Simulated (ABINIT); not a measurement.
# LaN (P4/nmm) in ABINIT: notebook

Aim: see how the results for LaN move with the level of theory and the settings. Levels: LDA, PBEsol, r2SCAN, TB-mBJ. Tasks: band structure.

Program: ABINIT 10.8.3 (patched build). These are calculated values, not measurements. Logs are shortened: lines on timing, memory, paths and dates and some standing lists are left out, and cuts for length are marked. The log counts tension as positive stress, the text compression.

## (1) The structure

It takes space group P4/nmm (No. 129, tetragonal). Conventional cell: a = 4.458 Å, b = 4.458 Å, c = 3.756 Å, α = 90.00°, β = 90.00°, γ = 90.00°. Around La (site symmetry 4mm) lie 4 N at 2.44 Å. N (site symmetry -4m2) is surrounded by 4 La at 2.44 Å.

The cell comes from a database or a generator and needn't be the stable form of this composition.

## (2) Band structure, LDA

File run.abi:

```
# Datasets: ground state, then fixed potential
ndtset 2

# Pseudopotentials
pp_dirpath "./"
pseudos "La.LDA_PW-JTH.xml, N.LDA_PW-JTH.xml"

# Structure
acell 3*1.0 Angstrom
rprim
     4.4584850000     0.0000000000     0.0000000000
     0.0000000000     4.4584850000     0.0000000000
     0.0000000000     0.0000000000     3.7561090000
ntypat 2
znucl 57 7
natom 4
typat 1 1 2 2
xred
     0.0000000000     0.5000000000     0.7385100000
     0.5000000000     0.0000000000     0.2614900000
     0.0000000000     0.0000000000     0.0000000000
     0.5000000000     0.5000000000     0.0000000000

# Plane-wave basis
ecut 26.0
pawecutdg 48.0

# Exchange and correlation
ixc 7

# Bands and occupations
occopt 3
tsmear 0.05 eV

# SCF cycle
nstep 100

# Output
iomode 3
prtwf 0
prteig 0
prtebands 0
enunit 1
prtden1 1
prtvha1 1
prtvclmb1 1
prtpot1 1

# Dataset 1
kptopt1 1
ngkpt1 6 6 7
nshiftk1 1
shiftk1 0.0 0.0 0.0
nband1 23
tolvrs1 1.0e-9

# Dataset 2: bands along G-X-M-G-Z-R-A-Z
iscf2 -2
getden2 1
nband2 29
nbdbuf2 4
tolwfr2 1.0e-11
kptopt2 -7
ndivsm2 5
prteig2 1
prtvol2 -3
kptbounds2
     0.0000000000     0.0000000000     0.0000000000
     0.0000000000     0.5000000000     0.0000000000
     0.5000000000     0.5000000000     0.0000000000
     0.0000000000     0.0000000000     0.0000000000
     0.0000000000     0.0000000000     0.5000000000
     0.0000000000     0.5000000000     0.5000000000
     0.5000000000     0.5000000000     0.5000000000
     0.0000000000     0.0000000000     0.5000000000
```

Potentials or basis: JTH PAW LDA v2.0.

Launch:

```bash
$ abinit run.abi > log 2>&1
```

run.abo:

```text
.Version 10.8.3 of ABINIT
 DATASET    1 : space group P4/n m m (#129); Bravais tP (primitive tetrag.)
================================================================================
 Values of the parameters that define the memory need for DATASET  1.
     intxc =       0    ionmov =       0      iscf =      17    lmnmax =      32
     lnmax =       8     mgfft =      40  mpssoang =       4    mqgrid =    3001
     natom =       4  nloc_mem =       2    nspden =       1   nspinor =       1
    nsppol =       1      nsym =      16    n1xccc =       1    ntypat =       2
    occopt =       3   xclevel =       1
       mpw =        3228          nfft =       57600          nkpt =          40
 PAW method is used; the additional fine FFT grid is defined by:
   mgfftf=        54    nfftf =    139968
================================================================================
================================================================================

 DATASET    2 : space group P4/n m m (#129); Bravais tP (primitive tetrag.)
================================================================================
 Values of the parameters that define the memory need for DATASET  2.
     intxc =       0    ionmov =       0      iscf =      -2    lmnmax =      32
     lnmax =       8     mgfft =      40  mpssoang =       4    mqgrid =    3001
     natom =       4  nloc_mem =       2    nspden =       1   nspinor =       1
    nsppol =       1      nsym =      16    n1xccc =       1    ntypat =       2
    occopt =       3   xclevel =       1
       mpw =        3226          nfft =       57600          nkpt =          41
 PAW method is used; the additional fine FFT grid is defined by:
   mgfftf=        54    nfftf =    139968
================================================================================
================================================================================

--------------------------------------------------------------------------------
------------- Echo of variables that govern the present computation ------------
--------------------------------------------------------------------------------
 -outvars: echo values of preprocessed input variables --------
            acell      1.8897261259E+00  1.8897261259E+00  1.8897261259E+00 Bohr
              amu      1.38905500E+02  1.40067400E+01
             ecut      2.60000000E+01 Hartree
           enunit           1
           getden1          0
           getden2          1
             iscf1         17
             iscf2         -2
              ixc           7
           jdtset        1    2
           kptopt1          1
           kptopt2         -7
         kptrlatt        6    0    0      0    6    0      0    0    7
          kptrlen1     4.96861212E+01
          kptrlen2     3.00000000E+01
            natom           4
            nband1         23
            nband2         29
           nbdbuf1          0
           nbdbuf2          4
           ndtset           2
           ndivsm1          0
           ndivsm2          5
            ngfft          40      40      36
          ngfftdg          54      54      48
             nkpt1         40
             nkpt2         41
            nstep         100
             nsym          16
           ntypat           2
           occopt           3
        pawecutdg      4.80000000E+01 Hartree
        prtebands           0
           prteig1          0
           prteig2          1
           prtpot1          1
           prtpot2          0
         prtvclmb1          1
         prtvclmb2          0
           prtvha1          1
           prtvha2          0
           prtvol1          0
           prtvol2         -3
[... 294 lines left out ...]
 -9.9053E-01 -9.7577E-01 -4.1216E-01 -4.1216E-01 -4.0598E-01 -3.6755E-01
 -3.6755E-01 -3.6390E-01 -2.8212E-01 -2.5474E-01  5.3635E-02  1.1678E-01
  1.1678E-01  1.1922E-01  1.5069E-01  1.5069E-01  2.1966E-01  2.2089E-01
  2.5322E-01  2.8077E-01  2.8192E-01  2.8192E-01  2.8696E-01  2.8719E-01
  2.8719E-01  2.8998E-01  3.1000E-01  3.1000E-01  3.1104E-01
 Non-SCF case, kpt    2 (  0.00000  0.10000  0.00000), residuals and eigenvalues=
[... 385 lines left out ...]
 -3.8472E-01 -3.8405E-01 -2.6933E-01 -2.2720E-01  4.9587E-02  5.3381E-02
  8.9853E-02  9.3790E-02  1.1069E-01  1.1611E-01  2.5983E-01  2.6962E-01
  2.8335E-01  2.8858E-01  2.9326E-01  2.9861E-01  2.9909E-01  3.0526E-01
  3.0556E-01  3.0620E-01  3.0631E-01  3.1328E-01  3.1954E-01
 Non-SCF case, kpt   41 (  0.00000  0.00000  0.50000), residuals and eigenvalues=
  3.57E-12  5.36E-12  7.63E-12  6.33E-12  3.02E-12  2.88E-12  9.44E-12  9.42E-12
  9.04E-12  2.19E-12  5.98E-12  2.77E-12  8.03E-12  8.75E-12  4.36E-12  3.94E-12
  5.02E-12  7.00E-12  5.92E-12  7.59E-12  7.01E-12  2.29E-12  6.24E-12  5.69E-12
  8.13E-12  8.80E-12  7.31E-12  2.85E-09  6.75E-12
 -9.8085E-01 -9.8050E-01 -4.3147E-01 -4.0406E-01 -3.8756E-01 -3.8756E-01
 -3.8693E-01 -3.8693E-01 -2.7421E-01 -2.2722E-01  5.3114E-02  5.4431E-02
  8.8520E-02  8.8520E-02  1.1218E-01  1.1218E-01  2.5714E-01  2.6613E-01
  2.8343E-01  2.8880E-01  2.9400E-01  2.9905E-01  2.9905E-01  3.0534E-01
  3.0534E-01  3.0615E-01  3.0615E-01  3.1341E-01  3.2321E-01

--- !ResultsGS
iteration_state: {dtset: 2, }
comment   : Summary of ground state results
lattice_vectors:
- [  8.4253156,   0.0000000,   0.0000000, ]
- [  0.0000000,   8.4253156,   0.0000000, ]
- [  0.0000000,   0.0000000,   7.0980173, ]
lattice_lengths: [   8.42532,    8.42532,    7.09802, ]
lattice_angles: [ 90.000,  90.000,  90.000, ] # degrees, (23, 13, 12)
lattice_volume:   5.0385945E+02
convergence: {deltae:  0.000E+00, res2:  0.000E+00, residm:  9.998E-12, diffor:  0.000E+00, }
etotal    :  -8.46224606E+01
entropy   :   0.00000000E+00
fermie    :   1.90802605E-01
cartesian_stress_tensor: null
pressure_GPa: null
xred      :
- [  0.0000E+00,   5.0000E-01,   7.3851E-01, La]
- [  5.0000E-01,   0.0000E+00,   2.6149E-01, La]
- [  0.0000E+00,   0.0000E+00,   0.0000E+00,  N]
- [  5.0000E-01,   5.0000E-01,   0.0000E+00,  N]
cartesian_forces: null
force_length_stats: {min: null, max: null, mean: null, }
...

 Integrated electronic density in atomic spheres:
 ------------------------------------------------
 Atom  Sphere_radius  Integrated_density
    1        2.51647          8.03780340
    2        2.51647          8.03780340
    3        1.20497          2.50325352
    4        1.20497          2.50325352

================================================================================

 ----iterations are completed or convergence reached----

 Mean square residual over all n,k,spin=   59.577E-13; max=  99.981E-13
 reduced coordinates (array xred) for    4 atoms
       0.000000000000      0.500000000000      0.738510000000
       0.500000000000      0.000000000000      0.261490000000
       0.000000000000      0.000000000000      0.000000000000
       0.500000000000      0.500000000000      0.000000000000

 cartesian coordinates (angstrom) at end:
    1      0.00000000000000     2.22924250000000     2.77392405759000
    2      2.22924250000000     0.00000000000000     0.98218494241000
    3      0.00000000000000     0.00000000000000     0.00000000000000
    4      2.22924250000000     2.22924250000000     0.00000000000000
 length scales=  1.889726125908  1.889726125908  1.889726125908 bohr
              =  1.000000000000  1.000000000000  1.000000000000 angstroms
 Eigenvalues (   eV  ) for nkpt=  41  k points:
 kpt#   1, nband= 29, wtk=  1.00000, kpt=  0.0000  0.0000  0.0000 (reduced coord)
 -26.95358  -26.55215  -11.21556  -11.21556  -11.04733  -10.00147  -10.00147   -9.90228
  -7.67696   -6.93179    1.45948    3.17764    3.17764    3.24411    4.10059    4.10059
   5.97731    6.01071    6.89053    7.64022    7.67148    7.67148    7.80865    7.81496
   7.81496    7.89085    8.43552    8.43554    8.46374
 kpt#   2, nband= 29, wtk=  1.00000, kpt=  0.0000  0.1000  0.0000 (reduced coord)
 -26.94277  -26.56079  -11.27891  -11.18809  -11.04922  -10.11274  -10.03355   -9.92247
  -7.53311   -6.77857    1.53238    3.12768    3.13751    3.18649    4.00287    4.00373
   6.11804    6.19331    6.92575    7.42571    7.49827    7.67585    7.77843    7.81700
   7.84122    8.11838    8.42437    8.44034    8.44660
 kpt#   3, nband= 29, wtk=  1.00000, kpt=  0.0000  0.2000  0.0000 (reduced coord)
 -26.91161  -26.58626  -11.42027  -11.10776  -11.08235  -10.33071  -10.12595   -9.98259
  -7.16183   -6.42930    1.74277    2.84244    3.00699    3.21137    3.79944    3.88801
   6.41423    6.44520    6.81268    7.20104    7.31495    7.66386    7.72708    7.91472
   7.94632    8.25059    8.39172    8.40260    8.44111
 kpt#   4, nband= 29, wtk=  1.00000, kpt=  0.0000  0.3000  0.0000 (reduced coord)
 -26.86380  -26.62704  -11.55022  -11.21211  -10.98086  -10.45041  -10.26781  -10.07773
[... 174 lines left out ...]
 -26.68309  -26.67547  -11.91206  -11.24650  -10.85149  -10.57337  -10.36581  -10.30952
  -6.98434   -6.15495    1.15225    1.50027    2.54762    2.82885    2.92679    3.43234
   7.22663    7.53963    7.70599    7.83750    7.90748    8.08913    8.13637    8.30089
   8.32363    8.32481    8.33349    8.36067    8.51365
 kpt#  40, nband= 29, wtk=  1.00000, kpt=  0.0714  0.0714  0.5000 (reduced coord)
 -26.68834  -26.67946  -11.79815  -11.09206  -10.63410  -10.54056  -10.46865  -10.45060
  -7.32895   -6.18248    1.34934    1.45258    2.44502    2.55216    3.01209    3.15947
   7.07036    7.33667    7.71043    7.85276    7.98005    8.12547    8.13875    8.30659
   8.31459    8.33203    8.33523    8.52477    8.69508
 kpt#  41, nband= 29, wtk=  1.00000, kpt=  0.0000  0.0000  0.5000 (reduced coord)
 -26.69022  -26.68089  -11.74095  -10.99493  -10.54592  -10.54592  -10.52878  -10.52878
  -7.46153   -6.18306    1.44530    1.48114    2.40874    2.40874    3.05245    3.05245
   6.99719    7.24169    7.71256    7.85860    8.00008    8.13770    8.13770    8.30871
   8.30871    8.33070    8.33070    8.52820    8.79511

== END DATASET(S) ==============================================================
================================================================================

 -outvars: echo values of variables after computation  --------
            acell      1.8897261259E+00  1.8897261259E+00  1.8897261259E+00 Bohr
           etotal1    -8.4622460606E+01
            fcart1    -0.0000000000E+00 -0.0000000000E+00  3.5593681239E-03
                      -0.0000000000E+00 -0.0000000000E+00 -3.5593681239E-03
                      -0.0000000000E+00 -0.0000000000E+00  2.2227641069E-31
                      -0.0000000000E+00 -0.0000000000E+00  2.2227641069E-31
            rprim      4.4584850000E+00  0.0000000000E+00  0.0000000000E+00
                       0.0000000000E+00  4.4584850000E+00  0.0000000000E+00
                       0.0000000000E+00  0.0000000000E+00  3.7561090000E+00
           strten1     2.1967016912E-04  2.1967016912E-04  1.6650330660E-04
                       0.0000000000E+00  0.0000000000E+00  0.0000000000E+00
           xangst      0.0000000000E+00  2.2292425000E+00  2.7739240576E+00
                       2.2292425000E+00  0.0000000000E+00  9.8218494241E-01
                       0.0000000000E+00  0.0000000000E+00  0.0000000000E+00
                       2.2292425000E+00  2.2292425000E+00  0.0000000000E+00
             xred      0.0000000000E+00  5.0000000000E-01  7.3851000000E-01
                       5.0000000000E-01  0.0000000000E+00  2.6149000000E-01
                       0.0000000000E+00  0.0000000000E+00  0.0000000000E+00
                       5.0000000000E-01  5.0000000000E-01  0.0000000000E+00
 Calculation completed.
```

It took 6.1 min on 1 thread of Intel Xeon Platinum 8259CL at 2.50GHz (Skylake/Cascade Lake), shared host; peak memory 0.23 GiB.

What came out:

```yaml
Free_energy: -2302.6945 eV
Pressure: -5.9 GPa
Largest_force: 0.183 eV/Å
Band_gap_on_the_k_mesh: 1.61 eV, indirect (least direct gap 1.88 eV)
Band_gap_along_the_path: 1.59 eV, indirect (least direct gap 1.88 eV)
Valence_electrons_inside_the_program's_atomic_spheres: La 8.04; N 2.50
```

Forces on the atoms (eV/Å):
```
La   0.000  0.000  0.183
La   0.000  0.000 -0.183
N    0.000  0.000  0.000
N    0.000  0.000  0.000
```

Stress tensor (GPa, compression positive):
```
-6.46  0.00  0.00
 0.00 -6.46  0.00
 0.00  0.00 -4.90
```

Levels at the corners of the path, in eV from the valence-band top:
```csv
point,band 12,band 13,band 14,band 15,band 16,band 17,band 18,band 19,band 20,band 21
Γ,-1.21,-1.21,-1.15,-0.29,-0.29,1.59,1.62,2.50,3.25,3.28
X,-2.08,-1.15,-1.15,-1.03,-1.03,1.74,1.74,2.66,2.66,2.88
M,-3.05,-1.43,-1.43,-0.60,-0.60,1.73,1.73,2.35,2.35,3.41
Γ,-1.21,-1.21,-1.15,-0.29,-0.29,1.59,1.62,2.50,3.25,3.28
Z,-2.91,-1.98,-1.98,-1.34,-1.34,2.61,2.85,3.32,3.47,3.61
R,-2.37,-2.00,-2.00,-1.31,-1.31,3.16,3.16,3.48,3.48,3.55
A,-1.70,-1.26,-1.26,-1.23,-1.23,2.73,2.73,2.74,2.74,3.49
Z,-2.91,-1.98,-1.98,-1.34,-1.34,2.61,2.85,3.32,3.47,3.61
```

Caveat: spin-orbit coupling is left out, which moves the levels of the heavy elements. LDA gaps usually lie below the measured ones, often by a third to a half.

## (3) Band structure, PBEsol

run.abi, as its differences from that of step 2:

```diff
@@ -5,3 +5,3 @@
 pp_dirpath "./"
-pseudos "La.LDA_PW-JTH.xml, N.LDA_PW-JTH.xml"
+pseudos "La.GGA_PBE-JTH.xml, N.GGA_PBE-JTH.xml"
 
@@ -26,5 +26,6 @@
 pawecutdg 48.0
+pawxcdev 0
 
 # Exchange and correlation
-ixc 7
+ixc -116133
```

Potentials or basis: JTH PAW PBE v2.0.

Launch:

```bash
$ abinit run.abi > log 2>&1
```

Run time: 6.1 min. Hardware: 1 thread of Intel Xeon Platinum 8259CL at 2.50GHz (Skylake/Cascade Lake), shared host; peak memory 0.25 GiB.

It converged, with:

```
Free energy                                           : -2291.6044 eV
Pressure                                              : -3.4 GPa
Largest force                                         : 0.080 eV/Å
Band gap on the k mesh                                : 1.61 eV, indirect (least direct gap 1.88 eV)
Band gap along the path                               : 1.58 eV, indirect (least direct gap 1.88 eV)
Valence electrons inside the program's atomic spheres : La 8.04; N 2.50
```

Forces in eV/Å, atoms in the order of the input:
```
La   0.000  0.000  0.080
La   0.000  0.000 -0.080
N    0.000  0.000  0.000
N    0.000  0.000  0.000
```

Stress tensor (GPa, compression positive):
```
-3.60  0.00  0.00
 0.00 -3.60  0.00
 0.00  0.00 -2.85
```

Levels at the corners of the path, in eV from the valence-band top:
```csv
point,band 13,band 14,band 15,band 16,band 17,band 18,band 19,band 20
Γ,-1.23,-1.16,-0.29,-0.29,1.58,1.64,2.54,3.30
X,-1.15,-1.15,-1.04,-1.04,1.76,1.76,2.70,2.70
M,-1.44,-1.44,-0.60,-0.60,1.74,1.74,2.36,2.36
Γ,-1.23,-1.16,-0.29,-0.29,1.58,1.64,2.54,3.30
Z,-2.00,-2.00,-1.34,-1.34,2.66,2.89,3.43,3.56
R,-2.01,-2.01,-1.32,-1.32,3.23,3.23,3.57,3.57
A,-1.27,-1.27,-1.23,-1.23,2.76,2.76,2.79,2.79
Z,-2.00,-2.00,-1.34,-1.34,2.66,2.89,3.43,3.56
```

Caveat: the PAW data sets were made with another functional, which shifts forces and pressure a little; spin-orbit coupling is left out, which moves the levels of the heavy elements.

## (4) Band structure, r2SCAN

run.abi, as its differences from that of step 3:

```diff
@@ -24,8 +24,9 @@
 # Plane-wave basis
-ecut 26.0
-pawecutdg 48.0
-pawxcdev 0
+ecut 31.0
+pawecutdg 53.0
 
 # Exchange and correlation
-ixc -116133
+ixc -497498
+usekden 1
+pawxcdev 0
 
@@ -45,5 +46,3 @@
 prtden1 1
-prtvha1 1
-prtvclmb1 1
-prtpot1 1
+prtkden1 1
 
@@ -51,3 +50,3 @@
 kptopt1 1
-ngkpt1 6 6 7
+ngkpt1 5 5 6
 nshiftk1 1
@@ -55,3 +54,3 @@
 nband1 23
-tolvrs1 1.0e-9
+tolvrs1 1.0e-7
 
@@ -60,2 +59,3 @@
 getden2 1
+getkden2 1
 nband2 29
@@ -64,3 +64,3 @@
 kptopt2 -7
-ndivsm2 5
+ndivsm2 6
 prteig2 1
```

Launch:

```bash
$ abinit run.abi > log 2>&1
```

It took 19 min on 1 thread of Intel Xeon Platinum 8259CL at 2.50GHz (Skylake/Cascade Lake), shared host; peak memory 0.29 GiB.

Results (log left out):

```
Free energy                                           : -858.8379 eV
Pressure                                              : 2.1 GPa
Largest force                                         : 0.080 eV/Å
Band gap on the k mesh                                : 1.94 eV, indirect (least direct gap 2.25 eV)
Band gap along the path                               : 1.95 eV, indirect (least direct gap 2.25 eV)
Valence electrons inside the program's atomic spheres : La 8.03; N 2.50
```

Forces in eV/Å, atoms in the order of the input:
```
La   0.000  0.000 -0.080
La   0.000  0.000  0.080
N    0.000  0.000  0.000
N    0.000  0.000  0.000
```

Stress tensor (GPa, compression positive):
```
2.05 0.00 0.00
0.00 2.05 0.00
0.00 0.00 2.20
```

Levels at the corners of the path, in eV from the valence-band top:
```
point  band 12  band 13  band 14  band 15  band 16  band 17  band 18  band 19  band 20  band 21
    Γ    -1.26    -1.26    -1.20    -0.30    -0.30     1.95     2.20     2.96     3.73     3.84
    X    -2.09    -1.14    -1.14    -1.05    -1.05     2.16     2.16     3.08     3.08     3.35
    M    -2.96    -1.50    -1.50    -0.59    -0.59     2.05     2.05     2.75     2.75     3.96
    Γ    -1.26    -1.26    -1.20    -0.30    -0.30     1.95     2.20     2.96     3.73     3.84
    Z    -2.91    -2.04    -2.04    -1.36    -1.36     3.03     3.41     3.93     4.06     4.21
    R    -2.40    -2.00    -2.00    -1.34    -1.34     3.68     3.68     4.04     4.04     4.12
    A    -1.69    -1.32    -1.32    -1.20    -1.20     3.12     3.12     3.25     3.25     4.03
    Z    -2.91    -2.04    -2.04    -1.36    -1.36     3.03     3.41     3.93     4.06     4.21
```

Caveat: totals of a meta-GGA on PAW files have another zero than those of a GGA; the PAW data sets were made with another functional, which shifts forces and pressure a little; spin-orbit coupling is left out, which moves the levels of the heavy elements.

(Continued in part 2 of 2.)
